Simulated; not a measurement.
This is a relaxation of cell and atoms with a plane-wave code on GaAs (P6_3mc) from a database structure; the level of theory is r2SCAN. It starts from the PBE minimum.

Input file:
```yaml
crystal:
  lattice:
    - [4.0498861281, 0.0, 0.0]
    - [-2.0249430641, 3.5073042694, 0.0]
    - [0.0, 0.0, 6.6688496799]
  atoms:
    - { symbol: Ga, position: [0.3333333333, 0.6666666667, 0.9999209985] }
    - { symbol: Ga, position: [0.6666666667, 0.3333333333, 0.4999209985] }
    - { symbol: As, position: [0.3333333333, 0.6666666667, 0.3740790015] }
    - { symbol: As, position: [0.6666666667, 0.3333333333, 0.8740790015] }
kpoints:
  mp_grid: { grid: [6, 6, 4] }
hamiltonian:
  xc: r2scan
scf:
  occupations: { method: fermi_dirac, width: 0.02 }
relax:
  f_tol: 0.005
  cell: {}
```

Command: `dft run input.yaml --threads 2 --pin off --max-ram 2211MiB --backend cpu --events-out ev --progress --plain --runs-dir out`.

Q: What wall time did it need on 2 threads of Arm Neoverse N1, with other jobs on the host, load about 0.2 per core, and what peak of host memory did it reach?

A: About 47 s, with a peak of 0.54 GiB.

Abridged output:
```
Pseudopotential: Ga, paw, valence charge 13, recommended cutoff 500 eV (meta_gga)
Pseudopotential: As, paw, valence charge 15, recommended cutoff 500 eV (meta_gga)
Functional definition: r2SCAN
Crystal: 4 atoms, lattice volume = 94.726 Å³
Basis set: ecut = 500 eV, 2419 PW (Γ)
Bands: 34, of which v1, the nominal top of the filled ones, is band 28 counted from 1 (27 counted from 0)
Symmetry: 12 space group operations
Space group: P63mc (ITA 186)
k-points: 21 of 144 (time reversal used)
preconditioner: auto → Resta (q_TF=auto, 2.499 Å⁻¹)  ε∞=3.3  [insulator: Δε(μ)=0.591 eV  σ=0.020 eV  ℏωp=22.9 eV]
relax step 1: F+E_penalty+E_count = -17311.41637099 eV  max|allowed force component| = 3.648e-3 eV/Å  Δτ_max = 0.0000 Å  P = -2.653 GPa  Ω = 94.726 Å³
relax step 2: F+E_penalty+E_count = -17311.44916223 eV  max|allowed force component| = 2.926e-4 eV/Å  Δτ_max = 0.0005 Å  P = -0.140 GPa  Ω = 91.176 Å³
relax step 3: F+E_penalty+E_count = -17311.44928712 eV  max|allowed force component| = 1.591e-3 eV/Å  Δτ_max = 0.0003 Å  P = +0.010 GPa  Ω = 90.985 Å³
relax step 4: F+E_penalty+E_count = -17311.44849269 eV  max|allowed force component| = 1.594e-3 eV/Å  Δτ_max = 0.0000 Å  P = +0.003 GPa  Ω = 90.985 Å³  (SCF on a basis re-selected at this cell)
SCF converged after 6 iterations
Free energy (F): -17311.448493 eV
Fermi energy:    8.437524 eV
--- Per-component energies (eV) ---
  E_band       = -666.470772
  E_kinetic    = 436.954178
  E_local      = -7873.409835
  E_nonlocal   = -485.590147
  E_hartree    = 3969.984318
  E_xc         = -273.039524
  E_vxc        = -287.561533
  E_paw        = -7704.334852
  E_vpaw       = -411.833957
  E_vtau       = 15.002294
  E_ewald      = -5377.791592
  E_core_change = -4.220955
--- Forces (eV/Å), atoms counted from 1 ---
  atom   1  Ga      0.00000      0.00000    -0.00159
  atom   2  Ga      0.00000      0.00000    -0.00159
  atom   3  As      0.00000      0.00000      0.00159
  atom   4  As      0.00000      0.00000      0.00159
--- Stress (GPa, compression-positive) ---
        0.009469       0.000000       0.000000
        0.000000       0.009469       0.000000
        0.000000       0.000000      -0.010177
  P = ⅓ Tr σ = 0.0029 GPa (0.029 kbar)
--- Relaxed structure (3 steps of the walk, 3 accepted, 1 SCFs on fresh bases) ---
  F+E_penalty+E_count = -17311.44849269 eV   max|allowed force component| = 1.594e-3 eV/Å
  cell:  # Å, volume = 90.9851 Å³
    - [3.994909, 0.000000, 0.000000]
    - [-1.997454, 3.459693, 0.000000]
    - [0.000000, 0.000000, 6.583033]
  atoms:
    - { symbol: Ga, position: [0.333333, 0.666667, 1.000046] }
    - { symbol: Ga, position: [0.666667, 0.333333, 0.500046] }
    - { symbol: As, position: [0.333333, 0.666667, 0.373954] }
    - { symbol: As, position: [0.666667, 0.333333, 0.873954] }
```

The walk took 3 steps and changed the volume by -3.9 %. The last SCF, on a fresh basis, lies 8.0 meV an atom below the first. Final cell: space group P6_3mc (No. 186), hexagonal; a = 3.995 Å, c = 6.583 Å in the conventional setting, 22.75 Å³ an atom. Ga has 4 As at 2.45–2.46 Å; As has 4 Ga at 2.45–2.46 Å.

The values are computed, spin-unpolarised, and not measurements.
